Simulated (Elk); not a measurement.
## MgO in Elk: convergence with gmaxvr

MgO:

```xyz
2
Lattice="2.9380 0.0000 0.0000 -1.4690 2.5444 0.0000 0.0000 0.0000 2.6797" Properties=species:S:1:pos:R:3 pbc="T T T"
Mg    0.0000    0.0000    0.0000
O     0.0000    1.6963    1.3398
```

Measurements of this composition are mostly on another form, of space group No. 225.

```yaml
Program: Elk 11.2.3 (patched build)
Task: convergence study
Functional: LDA
Potentials_or_basis: APW+lo
rgkmax: 8
k_mesh: 8 × 8 × 8
Occupations: fermi-dirac, width 0.05 eV
Spin: no spin polarisation
```

These are the settings of the first run; the series varies gmaxvr, with any setting tied to it.

Hardware: 2 threads of Arm Neoverse V2 (shared host).

```tsv
gmaxvr	energy less the tightest run, at zero smearing (meV/atom)	SCF cycles	CPU time (s)	peak memory (GiB)
8	0.11	15	48	0.08
10	-0.04	15	49	0.08
12	0.01	15	49	0.08
14	0.00	14	46	0.09
16	0.00	14	46	0.1
20	0.00	14	46	0.12
24	0.00	14	46	0.16
```

Against the tightest run, the energy stays within 1 meV/atom from 8 on. The tightest run that finished is the yardstick and may itself not be fully converged.
